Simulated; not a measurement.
Crystal: CaSi2.

```
CELL_PARAMETERS angstrom
3.85000 0.00000 0.00000
-1.92500 3.33420 0.00000
0.00000 0.00000 5.20000
ATOMIC_POSITIONS crystal
Ca 0.00000 0.00000 0.00000
Si 0.66667 0.33333 0.60000
Si 0.33333 0.66667 0.40000
```

Measurements of this composition are mostly on another form, of space group No. 166.

| Item | Value |
| --- | --- |
| Program | unnamed code |
| Task | relaxation of cell and atoms |
| Functional | LDA |
| Potentials or basis | built-in PAW |
| Cutoff | 420 eV (not typed: the program's choice for these potentials) |
| k mesh | 8 × 8 × 5 |
| Occupations | fermi-dirac, width 0.05 eV |
| Spin | no spin polarisation |

At the start: volume 22.25 Å³/atom.

Task: How do energy, volume and symmetry change on relaxing?

Result: It ends after 6 steps and the volume is 20.14 Å³/atom (-9.5 %); space group P-3m1 (No. 164, to 0.05 Å).

Step by step:
```csv
step,energy change (eV),largest force (eV/Å),volume (Å³)
1,0.0000,0.8422,66.75
2,-0.1641,0.2172,63.60
3,-0.1929,0.1866,59.07
4,-0.2031,0.0306,60.57
5,-0.2033,0.0023,60.41
6,-0.2029,0.0021,60.41
```

Final structure:
```yaml
crystal:
  lattice:
    - [3.84290, 0.00000, 0.00000]
    - [-1.92145, 3.32805, 0.00000]
    - [0.00000, 0.00000, 4.72377]
  atoms:
    - { symbol: Ca, position: [0.00000, 0.00000, 0.00000] }
    - { symbol: Si, position: [0.66667, 0.33333, 0.58654] }
    - { symbol: Si, position: [0.33333, 0.66667, 0.41346] }
```

Caveat: the plane-wave basis is chosen anew once the cell has moved, so the energies of steps on either side of that aren't comparable; the PAW data sets come from PBE, with cores solved anew for the run's functional, which leaves a small shift of forces and pressure.

The LDA cell relaxation behind this (3 atoms in its input) took 3.2 s (wall time) on 2 threads of Intel Xeon 6975P-C (Granite Rapids), with a peak memory of 0.4 GiB. Command: `dft run input.yaml --threads 2 --pin off --max-ram 5632MiB --backend cpu --events-out ev --progress --plain --runs-dir out`. The host was shared with other jobs. The program was a development build.
